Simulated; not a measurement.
**Gradients around a point defect in SiO2 with iodine replacing O**

Defect: iodine replacing O, cell charge +1, 36 atoms; a supercell of SiO2 (space group I-43m) built from a Materials Project structure (computed, not necessarily an observed phase), with the ions relaxed around the defect (PBE).

Space group Cm (No. 8); a = 12.6105, b = 12.6105, c = 8.9170 Å.

```csv
site,Wyckoff,site symmetry,x,y,z
Si1,4b,1,0.1181,0.1258,0.4805
Si2,4b,1,0.1285,0.6269,0.9754
Si3,4b,1,0.8779,0.1659,0.5118
Si4,4b,1,0.8810,0.6219,0.0179
Si5,4b,1,0.2514,0.2608,0.2440
Si6,4b,1,0.7454,0.2872,0.7543
I,2a,m,0.3508,0.5000,0.6691
O14,2a,m,0.8741,0.5000,0.0771
O15,4b,1,0.1743,0.3273,0.1338
O16,4b,1,0.1636,0.8524,0.6483
O19,2a,m,0.6052,0.5000,0.4541
O20,2a,m,0.1529,0.5000,0.9628
O21,4b,1,0.8457,0.7018,0.1526
O22,4b,1,0.8402,0.2456,0.6413
O25,4b,1,0.0003,0.1801,0.4715
O26,4b,1,0.0017,0.6502,0.9663
O27,4b,1,0.1878,0.3137,0.8347
O28,4b,1,0.6875,0.3252,0.3451
O29,4b,1,0.7998,0.3643,0.8766
O30,4b,1,0.3054,0.3445,0.3644
```

One atom of each set is listed; the run and its k-mesh use a cell of 36 atoms with edges of 8.92, 8.92, 8.92 Å.

Computed with an electronic-structure code: DFT, PBE, plane waves and PAW, scalar-relativistic, 420 eV cutoff, Γ-centred 2×2×2 k-points, Fermi–Dirac smearing 0.01 eV, cell charge +1.

Conventions: |V_zz| ≥ |V_yy| ≥ |V_xx|, η = (V_xx − V_yy)/V_zz, C_Q = eQV_zz/h.

Moments used: Q(127I) = -688.2 mb; Q(17O) = -25.58 mb. A dash for C_Q marks nuclei without such a moment.

The last gradient column comes from a run on the pure host: its own cell of 18 atoms at the same lattice, PBE, 4×4×4 k-points, ions relaxed with PBE. Small differences can come from the two k-meshes.

**Question.** List the sites by distance from the defect with their parameters.

**Answer.** The run is not spin-polarised.

```tsv
site	atoms alike	distance (Å)	V_zz (10²¹ V/m²)	η	C_Q (MHz)	V_zz (η) in the pure host
I	1	0.00	-61.3	0.58	1020	O 10.09 (0.12)
Si3	2	2.54	6.35	0.07	–	-0.78 (0.00)
O22	2	3.11	9.55	0.15	-5.91	10.09 (0.12)
O30	2	3.40	9.44	0.44	-5.84	10.09 (0.12)
O25	2	3.44	9.42	0.44	-5.83	10.09 (0.12)
O27	2	3.45	10.47	0.12	-6.47	10.09 (0.12)
O20	1	3.62	10.73	0.10	-6.64	10.09 (0.12)
O19	1	3.74	10.22	0.09	-6.32	10.09 (0.12)
Si6	2	3.93	1.89	0.96	–	-0.78 (0.00)
Si1	2	4.09	0.90	0.34	–	-0.78 (0.00)
Si2	2	4.23	-0.88	0.82	–	-0.78 (0.00)
O16	2	4.37	10.00	0.18	-6.19	10.09 (0.12)
Si4	2	5.71	-0.96	0.68	–	-0.78 (0.00)
O14	1	7.03	9.57	0.26	-5.92	10.09 (0.12)
```

The nearest sites are listed, then the nearest (where missing) and the farthest of each element: 14 of 20 sites, with |V_zz| up to 10.57 on the others.

Against the pure host, among the host's own atoms, the gradient tensor moves most on Si3 at 2.54 Å, by 6.39 along its most changed direction (V_zz from -0.78 to 6.35, now along another axis); on O14, the farthest listed (7.03 Å), it moves by 1.35. On Si3, Si6 and Si1 the largest value lies along another axis than in the host, so the two V_zz can't be compared directly.

The impurity has 2 Si at 2.54 Å, angle 111°. It stands 1.4 Å off the host's site.

The defect repeats with the cell of 36 atoms, so it feels its images. O14 lies about as near to a second image as to the first, so V_zz and η there (zeros too) aren't those beside a lone defect. The relaxation keeps the site symmetry m of the start, so the impurity can move only within its mirror plane; a start off the site could end lower. A uniform background compensates the cell's charge. Without spin–orbit coupling the gradients at and beside I can be off by some per cent, at some sites by more. Where η is near 1 the sign of V_zz means little.

Of two timed runs behind this (inputs of 18 to 36 atoms), the shorter took 24 s of wall time and the longer 7.9 min, on 1 to 4 threads of Arm Neoverse V1 or Arm Neoverse V2. Launch command of the longer: `dft run input.yaml --threads 1 --pin off --max-ram 3072MiB --backend cpu --events-out ev --progress --plain --runs-dir out`. The machines were shared, so the times are rough. The program was a development build.
